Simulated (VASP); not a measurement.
## YGa2 under changes of volume

One of the cells (21.526 Å³/atom); the others are scaled copies at fixed shape and fractional positions:

```
Y Ga
1.0
     4.24493    0.00000    0.00000
    -2.12246    3.67622    0.00000
     0.00000    0.00000    4.13823
Y Ga
1 2
Direct
  0.00000 0.00000 0.00000
  0.66667 0.33333 0.50000
  0.33333 0.66667 0.50000
```

* Program: VASP 6.6.1
* Functional: PBE
* Potentials or basis: VASP PAW PBE potentials, release 64 (Y_sv, Ga_d)
* Cutoff: 520 eV
* k mesh: 7 × 7 × 7
* Occupations: fermi-dirac, width 0.05 eV
* Spin: no spin polarisation

```tsv
volume (Å³/atom)	energy over the lowest point (meV/atom)	pressure (GPa)
19.838	20.08	5.6
20.260	7.94	3.6
20.682	?	?
21.526	0.00	-1.3
21.948	5.27	-2.6
22.370	13.84	-3.8
```

Question: What does the run at 20.682 Å³/atom give?

Answer: Energy over the lowest point 0.89 meV/atom; pressure 1.8 GPa.

Worked out: A Birch-Murnaghan fit of order 3 (a polynomial in V^(-2/3)) to the other rows has its minimum at 21.14 Å³/atom with B0 = V·E''(V) = 77 GPa and B' = 4.4 at fixed shape and positions, which overstates the stiffness. It gives 0.89 meV/atom at 20.682 Å³/atom, against the run's 0.89, and -dE/dV = 1.8 GPa, against 1.8.

Energies are extrapolated to zero smearing.

Run times: 6 timed runs behind this (PBE equation of state; inputs of 3 atoms) needed 31 to 48 s of wall time each (median 45 s), on one MPI rank of Intel Xeon Platinum 8559C (Emerald Rapids). Launch command: `mpirun -np 1 vasp_std > vasp.out`. The hosts were shared, so the times are rough.
